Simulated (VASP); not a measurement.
# InS (Pnnm) in VASP: convergence with k mesh

Aim: find how far k mesh must go before the results for InS settle, at LDA. This setting moves, with any that are tied to it; all else stays.

Program: VASP 6.6.1. These are calculated values, not measurements. Logs are shortened: lines on timing, memory, paths and dates and some standing lists are left out, and cuts for length are marked.

**1. Starting point**

It takes space group Pnnm (No. 58, orthorhombic). Conventional cell: a = 4.443 Å, b = 10.642 Å, c = 3.940 Å, α = 90.00°, β = 90.00°, γ = 90.00°. In (site symmetry m) is surrounded by 3 S at 2.56 to 2.58 Å and 1 In at 2.80 Å. S (site symmetry m) has 3 In at 2.56 to 2.58 Å as nearest neighbours.

**2. With k mesh 2 × 1 × 2**

INCAR

```
SYSTEM = InS
ALGO = Normal
EDIFF = 1E-6
ENCUT = 500
ISIF = 2
ISMEAR = 0
LASPH = .True.
LCHARG = .False.
LREAL = .False.
LWAVE = .False.
NBANDS = 28
NELM = 100
PREC = Accurate
SIGMA = 0.02
```

KPOINTS

```
k-points
0
Gamma
  2 1 2
  0 0 0
```

POSCAR

```
InS
1.0
    4.4430000000      0.0000000000      0.0000000000
    0.0000000000     10.6420000000      0.0000000000
    0.0000000000      0.0000000000      3.9400000000
In S
4 4
Direct
    0.3750000000      0.6210000000      0.5000000000
    0.6250000000      0.3790000000      0.5000000000
    0.8750000000      0.8790000000      0.0000000000
    0.1250000000      0.1210000000      0.0000000000
    0.5050000000      0.8550000000      0.5000000000
    0.4950000000      0.1450000000      0.5000000000
    0.0050000000      0.6450000000      0.0000000000
    0.9950000000      0.3550000000      0.0000000000
```

Potentials or basis: VASP PAW LDA potentials, release 64 (In, S).

On the command line:

```console
> cat potpaw_LDA.64/In/POTCAR potpaw_LDA.64/S/POTCAR > POTCAR
> mpirun -np 1 vasp_std > vasp.out
```

Wall time 18 s (1 thread of AMD EPYC 7R13 (Zen 3), shared host); peak memory 0.18 GiB.

What came out:

```
Free energy            : -35.5066 eV
Pressure               : -1.5 GPa
Largest force          : 0.524 eV/Å
Band gap on the k mesh : 1.49 eV, indirect (least direct gap 2.05 eV)
```

**3. With k mesh 3 × 1 × 3**

INCAR is that of step 2.

KPOINTS

```
k-points
0
Gamma
  3 1 3
  0 0 0
```

POSCAR is that of step 2.

Potentials or basis: VASP PAW LDA potentials, release 64 (In, S).

On the command line:

```console
> cat potpaw_LDA.64/In/POTCAR potpaw_LDA.64/S/POTCAR > POTCAR
> mpirun -np 1 vasp_std > vasp.out
```

It took 17 s on 1 thread of AMD EPYC 7R13 (Zen 3), shared host; peak memory 0.18 GiB.

What came out:

```
Free energy            : -36.1391 eV
Pressure               : -2.0 GPa
Largest force          : 0.148 eV/Å
Band gap on the k mesh : 1.22 eV, indirect (least direct gap 1.60 eV)
```

**4. With k mesh 4 × 2 × 4**

INCAR is that of step 3.

KPOINTS

```
k-points
0
Gamma
  4 2 4
  0 0 0
```

POSCAR is that of step 3.

On the command line:

```console
> cat potpaw_LDA.64/In/POTCAR potpaw_LDA.64/S/POTCAR > POTCAR
> mpirun -np 1 vasp_std > vasp.out
```

Run time: 63 s. Hardware: 1 thread of AMD EPYC 7R13 (Zen 3), shared host; peak memory 0.22 GiB.

Results:

| Quantity | Value |
| --- | --- |
| Free energy | -35.8436 eV |
| Pressure | -2.2 GPa |
| Largest force | 0.392 eV/Å |
| Band gap on the k mesh | 1.07 eV, indirect (least direct gap 1.83 eV) |

**5. With k mesh 5 × 2 × 5**

INCAR is that of step 4.

KPOINTS

```
k-points
0
Gamma
  5 2 5
  0 0 0
```

POSCAR is that of step 4.

On the command line:

```console
> cat potpaw_LDA.64/In/POTCAR potpaw_LDA.64/S/POTCAR > POTCAR
> mpirun -np 1 vasp_std > vasp.out
```

Wall time 66 s (1 thread of AMD EPYC 7R13 (Zen 3), shared host); peak memory 0.22 GiB.

Results:

```
Free energy            : -35.8436 eV
Pressure               : -2.2 GPa
Largest force          : 0.381 eV/Å
Band gap on the k mesh : 0.89 eV, indirect (least direct gap 1.36 eV)
```

**6. With k mesh 6 × 3 × 6**

INCAR is that of step 5.

KPOINTS

```
k-points
0
Gamma
  6 3 6
  0 0 0
```

POSCAR is that of step 5.

Potentials or basis: VASP PAW LDA potentials, release 64 (In, S).

On the command line:

```console
> cat potpaw_LDA.64/In/POTCAR potpaw_LDA.64/S/POTCAR > POTCAR
> mpirun -np 1 vasp_std > vasp.out
```

Run time: 2.1 min. Hardware: 1 thread of AMD EPYC 7R13 (Zen 3), shared host; peak memory 0.26 GiB.

Results:

* Free energy: -35.8588 eV
* Pressure: -2.2 GPa
* Largest force: 0.346 eV/Å
* Band gap on the k mesh: 0.66 eV, indirect (least direct gap 1.34 eV)

**7. With k mesh 7 × 3 × 8**

INCAR is that of step 6.

KPOINTS

```
k-points
0
Gamma
  7 3 8
  0 0 0
```

POSCAR is that of step 6.

On the command line:

```console
> cat potpaw_LDA.64/In/POTCAR potpaw_LDA.64/S/POTCAR > POTCAR
> mpirun -np 1 vasp_std > vasp.out
```

Wall time 3.5 min (1 thread of AMD EPYC 7R13 (Zen 3), shared host); peak memory 0.28 GiB.

Results:

```
Free energy            : -35.8588 eV
Pressure               : -2.2 GPa
Largest force          : 0.348 eV/Å
Band gap on the k mesh : 0.60 eV, indirect (least direct gap 1.34 eV)
```

**8. With k mesh 8 × 4 × 9**

INCAR is that of step 7.

KPOINTS

```
k-points
0
Gamma
  8 4 9
  0 0 0
```

POSCAR is that of step 7.

On the command line:

```console
> cat potpaw_LDA.64/In/POTCAR potpaw_LDA.64/S/POTCAR > POTCAR
> mpirun -np 1 vasp_std > vasp.out
```

Run time: 5.2 min. Hardware: 1 thread of AMD EPYC 7R13 (Zen 3), shared host; peak memory 0.39 GiB.

Results:

```
Free energy            : -35.8588 eV
Pressure               : -2.2 GPa
Largest force          : 0.349 eV/Å
Band gap on the k mesh : 0.62 eV, indirect (least direct gap 1.38 eV)
```

**9. With k mesh 10 × 4 × 11**

INCAR is that of step 8.

KPOINTS

```
k-points
0
Gamma
  10 4 11
  0 0 0
```

POSCAR is that of step 8.

Potentials or basis: VASP PAW LDA potentials, release 64 (In, S).

On the command line:

```console
> cat potpaw_LDA.64/In/POTCAR potpaw_LDA.64/S/POTCAR > POTCAR
> mpirun -np 1 vasp_std > vasp.out
```

OUTCAR:

```text
SYSTEM = InS
   EDIFF = 1E-6
   ENCUT = 500
   ISIF = 2
   ISMEAR = 0
   LASPH = .True.
   LREAL = .False.
   NELM = 100
   PREC = Accurate

 ion  position               nearest neighbor table
   1  0.375  0.621  0.500-   5 2.56   7 2.58   7 2.58   2 2.80
   2  0.625  0.379  0.500-   6 2.56   8 2.58   8 2.58   1 2.80
   3  0.875  0.879  0.000-   7 2.56   5 2.58   5 2.58   4 2.80
   4  0.125  0.121  0.000-   8 2.56   6 2.58   6 2.58   3 2.80
   5  0.505  0.855  0.500-   1 2.56   3 2.58   3 2.58
   6  0.495  0.145  0.500-   2 2.56   4 2.58   4 2.58
   7  0.005  0.645  0.000-   3 2.56   1 2.58   1 2.58
   8  0.995  0.355  0.000-   4 2.56   2 2.58   2 2.58

  LATTYP: Found a simple orthorhombic cell.
 ALAT       =     3.9400000000
 B/A-ratio  =     1.1276649746
 C/A-ratio  =     2.7010152284

  Lattice vectors:

 A1 = (   0.0000000000,   0.0000000000,   3.9400000000)
 A2 = (   4.4430000000,   0.0000000000,   0.0000000000)
 A3 = (   0.0000000000,  10.6420000000,   0.0000000000)

Analysis of symmetry for initial positions (statically):
=====================================================================
 Subroutine PRICEL returns:
 Original cell was already a primitive cell.

 Routine SETGRP: Setting up the symmetry group for a
 simple orthorhombic supercell.

 Subroutine GETGRP returns: Found  8 space group operations
 (whereof  4 operations were pure point group operations)
 out of a pool of  8 trial point group operations.

The static configuration has the point symmetry C_2h.
 The point group associated with its full space group is D_2h.

Analysis of symmetry for dynamics (positions and initial velocities):
[... 167 lines left out ...]
  ext. energy  EPLUGINS =         0.00000000
  ---------------------------------------------------
  free energy    TOTEN  =       -35.85881758 eV

  energy without entropy =      -35.85881758  energy(sigma->0) =      -35.85881758

 E-fermi :   4.3510     XC(G=0):  -9.8149

 val. band max:        4.2342857859   @ k =   0.4000   0.0000   0.0000
 cond. band min:       4.8499199017   @ k =   0.0000   0.2500   0.0000
 fundamental gap:      0.6156341158
 Fermi energy:         4.3510411347

 k-point     1 :       0.0000    0.0000    0.0000
  band No.  band energies     occupation
      1      -9.2579      2.00000
      2      -8.7670      2.00000
      3      -8.1112      2.00000
      4      -7.3673      2.00000
      5      -1.6521      2.00000
      6      -0.5671      2.00000
[... 733 lines left out ...]
     27       9.2014      0.00000
     28       9.2014      0.00000

 [... further k-points ...]

------------------------ aborting loop because EDIFF is reached ----------------------------------------

  FORCE on cell =-STRESS in cart. coord.  units (eV):
  Direction    XX          YY          ZZ          XY          YZ          ZX
  --------------------------------------------------------------------------------------
  -------------------------------------------------------------------------------------
  Total       -2.2228315     -3.9392455     -1.5029641     -0.0000000      0.0000000      0.0000000
  in kB      -19.1170701    -33.8787864    -12.9259780     -0.0000000      0.0000000      0.0000000
  external PRESSURE =     -21.9739448 kB  Pullay stress =       0.0000000 kB

 VOLUME and BASIS-vectors are now :
 -----------------------------------------------------------------------------
  energy-cutoff  :      500.00
  volume of cell :      186.29
      direct lattice vectors                 reciprocal lattice vectors
     4.443000000  0.000000000  0.000000000     0.225073149  0.000000000  0.000000000
     0.000000000 10.642000000  0.000000000     0.000000000  0.093967299  0.000000000
     0.000000000  0.000000000  3.940000000     0.000000000  0.000000000  0.253807107

 POSITION                                       TOTAL-FORCE (eV/Angst)
 -----------------------------------------------------------------------------------
      1.66612      6.60868      1.97000         0.133907     -0.101449      0.000000
      2.77687      4.03332      1.97000        -0.133907      0.101449      0.000000
      3.88762      9.35432      0.00000         0.133907      0.101449     -0.000000
      0.55537      1.28768      0.00000        -0.133907     -0.101449      0.000000
      2.24372      9.09891      1.97000        -0.029767     -0.347584      0.000000
      2.19928      1.54309      1.97000         0.029767      0.347584      0.000000
      0.02222      6.86409      0.00000        -0.029767      0.347584      0.000000
      4.42078      3.77791      0.00000         0.029767     -0.347584     -0.000000
 -----------------------------------------------------------------------------------
    total drift:                                0.000000     -0.000000     -0.000000

  FREE ENERGIE OF THE ION-ELECTRON SYSTEM (eV)
  ---------------------------------------------------
  free  energy   TOTEN  =       -35.8588175824 eV

  energy  without entropy=      -35.8588175824  energy(sigma->0) =      -35.85881758
```

It took 6.9 min on 1 thread of AMD EPYC 7R13 (Zen 3), shared host; peak memory 0.48 GiB.

Results:

| Item | Value |
| --- | --- |
| Free energy | -35.8588 eV |
| Pressure | -2.2 GPa |
| Largest force | 0.349 eV/Å |
| Band gap on the k mesh | 0.62 eV, indirect (least direct gap 1.37 eV) |

**10. Result**

| k mesh | energy less the tightest run, at zero smearing (meV/atom) | pressure (GPa) | largest force (eV/Å) | gap on the mesh (eV) | SCF cycles | CPU time (s) | peak memory (GiB) |
| --- | --- | --- | --- | --- | --- | --- | --- |
| 2 × 1 × 2 | 44.03 | -1.50 | 0.524 | 1.490 | 13 | 18 | 0.18 |
| 3 × 1 × 3 | -35.04 | -2.04 | 0.148 | 1.223 | 13 | 17 | 0.18 |
| 4 × 2 × 4 | 1.90 | -2.23 | 0.392 | 1.070 | 13 | 63 | 0.22 |
| 5 × 2 × 5 | 1.90 | -2.20 | 0.381 | 0.887 | 13 | 66 | 0.22 |
| 6 × 3 × 6 | 0.01 | -2.20 | 0.346 | 0.656 | 13 | 130 | 0.26 |
| 7 × 3 × 8 | 0.01 | -2.20 | 0.348 | 0.597 | 13 | 210 | 0.28 |
| 8 × 4 × 9 | 0.01 | -2.20 | 0.349 | 0.620 | 13 | 310 | 0.39 |
| 10 × 4 × 11 | 0.00 | -2.20 | 0.349 | 0.616 | 13 | 410 | 0.48 |

Against the tightest run, the energy stays within 1 meV/atom from 6 × 3 × 6 on; the pressure stays within 0.1 GPa from 4 × 2 × 4 on; the largest force stays within 0.005 eV/Å from 6 × 3 × 6 on; the gap on the mesh stays within 0.01 eV from 8 × 4 × 9 on. Meshes of other sizes hit other points, so gaps and Fermi surfaces needn't settle smoothly. The tightest run that finished is the yardstick and may itself not be fully converged.

Caveats: spin-orbit coupling is left out, which moves the levels of the heavy elements; an odd mesh through Γ misses points on the zone boundary, where band edges often lie; the cell's inner coordinates are idealised or old, which leaves forces on the atoms.
